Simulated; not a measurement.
**Point defect: Bi on an Al site in AlAs**

All numbers below come from an electronic-structure code, DFT PBE, scalar-relativistic, plane waves, PAW. Run with 420 eV cutoff, 2×2×2 k-mesh, shifted by half a step, Gaussian smearing of 0.01 eV, collinear spin in charge +1 alone.

Host crystal, relaxed:

```yaml
crystal:
  lattice:
    - [4.04165, 0.00000, 0.00000]
    - [-2.02083, 3.50017, 0.00000]
    - [0.00000, 0.00000, 6.64117]
  atoms:
    - { symbol: Al, position: [0.33333, 0.66667, 0.00070] }
    - { symbol: Al, position: [0.66667, 0.33333, 0.50070] }
    - { symbol: As, position: [0.33333, 0.66667, 0.37530] }
    - { symbol: As, position: [0.66667, 0.33333, 0.87530] }
```

Supercell of 48 atoms, rows in host cell vectors: 2 2 1; -2 0 1; 0 -2 1. Atoms relax at the host's cell, keeping the symmetry that the supercell leaves at the site. The cell is small, so energies carry finite-size errors of tenths of an eV. The host's Kohn–Sham gap is 1.70 eV. Atoms are taken from and returned to the elements' standard states. Charged cells are corrected for image charges with the computed static dielectric tensor (mean 11.5) and aligned with the host's potential at far atoms (alignment terms reach 0.44 eV). No band-filling term is added, and the Fermi level counts from the host's valence band top.

Spin-orbit coupling is left out, which matters for the bands and energies of heavy elements.

Defect: Bi on an Al site at (0.333, 0.667, 0.001) of the host cell.

What is the formation energy of the neutral defect?

2.16 eV.

Does the neutral defect carry a moment, and how do its surroundings relax?

The neutral run had no spin polarisation, so a moment wasn't tested. The nearest neighbours before are 3 As at 2.48 Å, 1 As at 2.49 Å; after relaxation the atoms near the site are 4 As at 2.82 Å; the largest move is 0.36 Å.

Charges +2, +1, 0 were computed. Which is stable where in the gap?

Among the charges computed the stable one is +1 at the valence band top, changing to 0 at 0.39 eV. In charge +2 the extra carrier would gain by moving to a band edge of the host, so it isn't bound in the gap. In charge +1 the cell has partly filled bands: a level of the defect may be part filled, the carrier may sit in the host's bands, or levels may cross between the k points, so transitions that involve it are doubtful. Levels between neighbouring charges: (+2/+1) -0.05 eV, (+1/0) 0.39 eV.

Timing: 7 of the runs behind this took 1.9 s to 6.6 min of wall time each (median 35 s), on 1 to 4 threads of Arm Neoverse V1 (where recorded). For example: PBE single point, 35 s on 4 threads; PBE relaxation (3 runs), 2.8 to 6.6 min each on 4 threads. Launch command of the longest: `dft run input.yaml --threads 4 --pin off --max-ram 6144MiB --backend cpu --events-out ev --progress --plain --runs-dir out`. The times give a sense of scale, and aren't a controlled comparison. Some machines were shared with other jobs. The program was a development build.
